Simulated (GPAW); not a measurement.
# Hf3Ge (I4/mmm) in GPAW: equation of state with LDA

Aim: the equation of state of Hf3Ge with LDA.

Everything below comes from runs of GPAW 26.7.0. Logs are shortened: lines on timing, memory, paths and dates and some standing lists are left out, and cuts for length are marked. The log counts tension as positive stress, the text compression.

## Step 1: The crystal as given

It takes space group I4/mmm (No. 139, tetragonal). The conventional cell has a = 4.188 Å, b = 4.188 Å, c = 9.276 Å, α = 90.00°, β = 90.00°, γ = 90.00°. Hf (site symmetry 4/mmm) has 4 Ge at 2.96 Å and 8 Hf at 3.12 Å as nearest neighbours. Around Hf (site symmetry -4m2) lie 8 Hf at 2.96 to 3.12 Å and 4 Ge at 3.12 Å. Ge (site symmetry 4/mmm) has 12 Hf at 2.96 to 3.12 Å as nearest neighbours.

The cell comes from a database or a generator and needn't be the stable form of this composition.

## Step 2: Equation of state, LDA

run.py reads:

```python
from ase import Atoms
from ase.eos import EquationOfState
from ase.io import Trajectory
from ase.units import GPa
from gpaw import GPAW, PW

atoms = Atoms(['Hf', 'Hf', 'Hf', 'Ge'],
              cell=[[-2.093974, 2.093974, 4.63807],
                    [2.093974, -2.093974, 4.63807],
                    [2.093974, 2.093974, -4.63807]],
              scaled_positions=[[0.5, 0.5, 0.0],
                                [0.25, 0.75, 0.5],
                                [0.75, 0.25, 0.5],
                                [0.0, 0.0, 0.0]],
              pbc=True)

traj = Trajectory('eos.traj', 'w')
volumes, energies = [], []
for x in [0.94, 0.96, 0.98, 1.0, 1.02, 1.04, 1.06]:
    a = atoms.copy()
    a.set_cell(atoms.cell * x**(1 / 3), scale_atoms=True)
    calc = GPAW(mode=PW(600),
                xc='LDA',
                kpts={'size': (6, 6, 6), 'gamma': True},
                occupations={'name': 'fermi-dirac', 'width': 0.05},
                nbands=38,
                convergence={'density': 1e-05, 'energy': 1e-05},
                maxiter=150,
                txt=f'eos-{x:.2f}.txt')
    a.calc = calc
    energies.append(a.get_potential_energy(force_consistent=True))
    volumes.append(a.get_volume())
    p = -a.get_stress()[:3].mean() / GPa
    calc.write(f'eos-{x:.2f}.gpw')
    traj.write(a)
    print(f'{x:.2f} {volumes[-1]:10.4f} A^3 {energies[-1]:14.6f} eV {p:9.3f} GPa', flush=True)

v0, e0, B = EquationOfState(volumes, energies, eos='birchmurnaghan').fit()
print(f'V0 = {v0:.4f} A^3, E0 = {e0:.6f} eV, B0 = {B / GPa:.2f} GPa')
```

Potentials or basis: the program's PAW data sets (release 1.2.1) made for this functional, pw.

On the command line:

```bash
$ OMP_NUM_THREADS=1 python run.py
```

Log:

```text
__  _  _
 | _ |_)|_||  |
 |__||  | ||/\| - 26.7.0

Input parameters:
  mode=PW(ecut=600.0),
  convergence={'density': 1e-05, 'energy': 1e-05},
  kpts=MonkhorstPack(size=(6, 6, 6), gamma=True),
  maxiter=150,
  nbands=38,
  occupations=Occupations(name='fermi-dirac', width=0.05),
  xc=XC(name='LDA')

Diagonalizing LCAO Hamiltonian
Converting LCAO to pw mode

       Hf
         Hf

            Hf

       Ge

Atoms  # Å, Bohr magnetons
|   | symbol |         x |         y |        z |    initial magnetic moments |
|---|--------|-----------|-----------|----------|-----------------------------|
| 0 |     Hf |  0.000000 |  0.000000 | 4.543389 | ( 0.0000,  0.0000,  0.0000) |
| 1 |     Hf |  2.051228 | -0.000000 | 2.271694 | ( 0.0000,  0.0000,  0.0000) |
| 2 |     Hf | -0.000000 |  2.051228 | 2.271694 | ( 0.0000,  0.0000,  0.0000) |
| 3 |     Ge |  0.000000 |  0.000000 | 0.000000 | ( 0.0000,  0.0000,  0.0000) |

Unit cell  # Å
| periodic |         x |         y |         z |  lengths |     angles |
|----------|-----------|-----------|-----------|----------|------------|
|      yes | -2.051228 |  2.051228 |  4.543389 | 5.390497 | 135.267379 |
|      yes |  2.051228 | -2.051228 |  4.543389 | 5.390497 | 135.267379 |
|      yes |  2.051228 |  2.051228 | -4.543389 | 5.390497 |  65.115036 |

Number of symmetries: 16
Symmetry operations  # r_c * U_cc + t_c -> r_c
|    | kind |            matrix            |
|----|------|------------------------------|
|  0 |  σ   |  1, 1, 1,  0, 0,-1,  0,-1, 0 |
|  1 |  C4  |  1, 1, 1,  0, 0,-1, -1, 0, 0 |
|  2 |  E   |  1, 0, 0,  0, 1, 0,  0, 0, 1 |
|  3 |  σ   |  1, 0, 0,  0, 1, 0, -1,-1,-1 |
|  4 |  σ   |  0, 1, 0,  1, 0, 0,  0, 0, 1 |
|  5 |  C2  |  0, 1, 0,  1, 0, 0, -1,-1,-1 |
|  6 |  C2  |  0, 0, 1, -1,-1,-1,  1, 0, 0 |
|  7 |  S4  |  0, 0, 1, -1,-1,-1,  0, 1, 0 |
|  8 |  C4  |  0, 0,-1,  1, 1, 1,  0,-1, 0 |
|  9 |  σ   |  0, 0,-1,  1, 1, 1, -1, 0, 0 |
| 10 |  σ   |  0,-1, 0, -1, 0, 0,  1, 1, 1 |
| 11 |  C2  |  0,-1, 0, -1, 0, 0,  0, 0,-1 |
| 12 |  C2  | -1, 0, 0,  0,-1, 0,  1, 1, 1 |
| 13 |  i   | -1, 0, 0,  0,-1, 0,  0, 0,-1 |
| 14 |  S4  | -1,-1,-1,  0, 0, 1,  1, 0, 0 |
| 15 |  C2  | -1,-1,-1,  0, 0, 1,  0, 1, 0 |

BZ-sampling:
  Number of BZ points: 216
  Number of IBZ points: 30

  Monkhorst-Pack size: [6, 6, 6]
  Monkhorst-Pack shift: [0.08333333333333333, 0.08333333333333333, 0.08333333333333333]

K-points  # in reciprocal-cell coordinates
|     |                                coordinates |     weight |
|-----|--------------------------------------------|------------|
|   0 | (  0.00000000,   0.00000000,   0.00000000) | 0.00462963 |
|   1 | (  0.16666667,  -0.16666667,   0.00000000) | 0.01851852 |
|   2 | (  0.16666667,  -0.16666667,   0.16666667) | 0.01851852 |
|   3 | (  0.16666667,   0.00000000,   0.00000000) | 0.03703704 |
|   4 | (  0.16666667,   0.16666667,  -0.16666667) | 0.00925926 |
|   5 | (  0.33333333,  -0.33333333,   0.00000000) | 0.01851852 |
|   6 | (  0.33333333,  -0.33333333,   0.16666667) | 0.03703704 |
|   7 | (  0.33333333,  -0.33333333,   0.33333333) | 0.01851852 |
|   8 | (  0.33333333,  -0.16666667,   0.00000000) | 0.07407407 |
|   9 | (  0.33333333,  -0.16666667,   0.16666667) | 0.03703704 |
| ... |                                            |            |
|  29 | (  0.50000000,   0.50000000,   0.50000000) | 0.00462963 |

Plane wave coefficients: 2570
Cutoff: 600.0 eV

Spin-components: 1 (collinear spins)
Bands:           38
Projectors:      23
Spin-degeneracy: 2
Datatype:        complex128

Parallelization:
  kpt:    1
  domain: 1
  band:   1

Density:
  Valence electrons: 40.0
  Components: 1
  Grid points: [32 32 32]
  Charge: 0.0  # |e|

Potential:
  Grid points: [32 32 32]

species:
  Hf:
    name:    Hafnium
    Z:       72.0
    valence: 12
    core:    60
    charge:  0.0  # [|e|]
    compensation charges:
      type: gauss
      rc: 0.41  # [Å]
      lmax: 2
    cutoffs:
      filter: 2.36  # [Å]
      core: 4.02  # [Å]
    projectors
    | kind |    occ | energy [eV] | rcut [Å] |
    |------|--------|-------------|----------|
    |   5s |  2.000 |     -66.988 |    1.397 |
    |   6s |  2.000 |      -5.250 |    1.397 |
    |   5p |  6.000 |     -35.740 |    1.307 |
    |   6p |  0.000 |      -1.470 |    1.307 |
    |   5d |  2.000 |      -2.880 |    1.334 |
    |    d |        |      24.331 |    1.334 |

    Using partial waves for Hf as LCAO basis

  Ge:
    name:    Germanium
    Z:       32.0
    valence: 4
    core:    28
    charge:  0.0  # [|e|]
    compensation charges:
      type: gauss
      rc: 0.32  # [Å]
      lmax: 2
    cutoffs:
      filter: 1.77  # [Å]
      core: 3.42  # [Å]
    projectors
    | kind |    occ | energy [eV] | rcut [Å] |
    |------|--------|-------------|----------|
    |   4s |  2.000 |     -11.940 |    1.005 |
    |   4p |  2.000 |      -4.047 |    1.005 |
    |    s |        |      15.272 |    1.005 |
    |    p |        |      23.164 |    1.005 |
    |    d |        |       0.000 |    1.005 |

    Using partial waves for Ge as LCAO basis

Reference energy: -1285941.803179  # eV

eigensolver:
  PPCG
  Converge bands: occupied
  niter=2

density mixing:
  MSR1-Mixer
  Pratt-step length: 0.05
  Maximum mixing coefficient: 0.75
  Old densities: 10
  SVD Regularization: 0.005
  Good broyden scale: 1.0
  Trust region scale: 1.0
  Backstep threshold: 4.0
  History deletion threshold: 6.0
  Fourier metric: weight=20.0, sigma=0.015

occupation numbers:
  Fermi-Dirac:
    width: 0.0500  # eV

poisson solver:
  ecut: 4800.0  # eV

xc functional:
  name: None

convergence criteria:
[... 6 lines left out ...]
|iter     | |      energy | eigst |  dens |
|---------|-|-------------|-------|-------|
|iter:   1| |  -31.864442 | -0.04 |       |
|iter:   2| |  -31.782434 | -2.58 | -1.26 |
|iter:   3| |  -31.459392 | -1.56 | -1.29 |
|iter:   4| |  -31.439178 | -2.46 | -1.73 |
|iter:   5| |  -31.418658 | -3.25 | -1.96 |
|iter:   6| |  -31.421102 | -4.16 | -2.33 |
|iter:   7| |  -31.421087 | -5.51 | -3.22 |
|iter:   8| |  -31.421093c| -6.73 | -3.72 |
|iter:   9| |  -31.421093c| -7.73c| -4.20 |
|iter:  10| |  -31.421093c| -8.73c| -5.15c|

Converged in 10 steps
Energy contributions relative to reference atoms: (reference = -1285941.803179)

Energy contributions:
  Kinetic:          38.172615
  Coulomb:         -32.396666
  Zero:             -1.492923
  External:          0.000000
  Xc:              -35.691948
  Entropy:          -0.024340
  Spinorbit:         0.000000
  ----------------------------
  Free energy:     -31.433263
  Extrapolated:    -31.421093

dipole moment: (-14.170992, -14.170992, 1.647754)  # |e|*Ang

Fermi level: 10.582
Eigenvalues  # (at kpt = [0.000, 0.000, 0.000])
| band index |      eig [eV] | occ [0-2] |
|------------|---------------|-----------|
|          0 |       -51.029 |     2.000 |
|        ... |               |           |
|         12 |         0.057 |     2.000 |
|         13 |         6.370 |     2.000 |
|         14 |         7.043 |     2.000 |
|         15 |         8.321 |     2.000 |
|         16 |         8.321 |     2.000 |
|         17 |         8.886 |     2.000 |
[... 8 lines left out ...]
|         26 |        14.760 |     0.000 |
|         27 |        14.910 |     0.000 |
|        ... |               |           |
|         37 |        23.026 |     0.000 |

No gap
No difference between direct/indirect transitions

Stress tensor  # eV/Ang^3
|        x |        y |        z |
|----------|----------|----------|
| 0.006144 | 0.000000 | 0.000000 |
| 0.000000 | 0.006144 | 0.000000 |
| 0.000000 | 0.000000 | 0.009371 |

# Writing to eos-0.94.gpw (mode='')
```

It took 7.8 min on 1 thread of Arm Neoverse V1, shared host; peak memory 0.39 GiB.

Results:

```
Equilibrium volume                        : 18.94 Å³/atom (rough: see the caveat)
Bulk modulus at fixed shape and positions : 129 GPa (rough)
```

Energy against volume, from the lowest point:
```tsv
volume (Å³/atom)	energy (meV/atom)
19.116	0.00
19.523	6.16
19.930	18.40
20.337	36.15
20.743	58.89
21.150	86.12
21.557	117.42
```

Caveat: the minimum lies near or beyond the end of the volumes run; the cell was scaled at fixed shape and fractional positions, which overstates the stiffness of a crystal with free parameters, most of all of layers and chains. Spin-orbit coupling is left out, which matters for the levels of Hf.
